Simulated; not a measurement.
# Hf: the effect of target pressure

Hf:

```
CELL_PARAMETERS angstrom
-1.80500 1.80500 1.80500
1.80500 -1.80500 1.80500
1.80500 1.80500 -1.80500
ATOMIC_POSITIONS crystal
Hf 0.00000 0.00000 0.00000
```

This isn't the form of Hf at room conditions, which is hcp.

Alike in all runs:

```yaml
Program: an electronic-structure code
Task: relaxation of cell and atoms
Functional: LDA
Potentials_or_basis: built-in PAW
Cutoff: "420 eV (not typed: the program's choice for these potentials)"
k_mesh: 10 × 10 × 10
Occupations: fermi-dirac, width 0.05 eV
Spin: no spin polarisation
```

Each run relaxes the cell or the atoms first.

```tsv
target pressure	target pressure	relaxed volume (Å³/atom)
0 GPa	-	?
2 GPa	2 GPa	20.06
5 GPa	5 GPa	19.55
10 GPa	10 GPa	18.80
20 GPa	20 GPa	17.66
30 GPa	30 GPa	16.74
```

What does the run with target pressure 0 GPa give?

Relaxed volume 20.42 Å³/atom.

Worked out: In Murnaghan's law V^(-B') rises as a straight line in P. The other rows fit best with B' = 3.5, V0 = 20.44 Å³/atom and B0 = 104 GPa, which gives 20.44 Å³/atom at 0 GPa, against the run's 20.42.

Caveats: the plane-wave basis is chosen anew once the cell has moved, so the energies of steps on either side of that aren't comparable; the PAW data sets come from PBE, with cores solved anew for the run's functional, which leaves a small shift of forces and pressure; the volume moved by over 15 % (some runs).

Cost: 6 timed runs behind this (LDA cell relaxation) needed 4.5 to 5.9 s of wall time each (median 5 s), on 2 threads of Arm Neoverse V1. Launch command: `dft run input.yaml --threads 2 --pin off --max-ram 5632MiB --backend cpu --events-out ev --progress --plain --runs-dir out`. The hosts were shared, and the program was a development build.
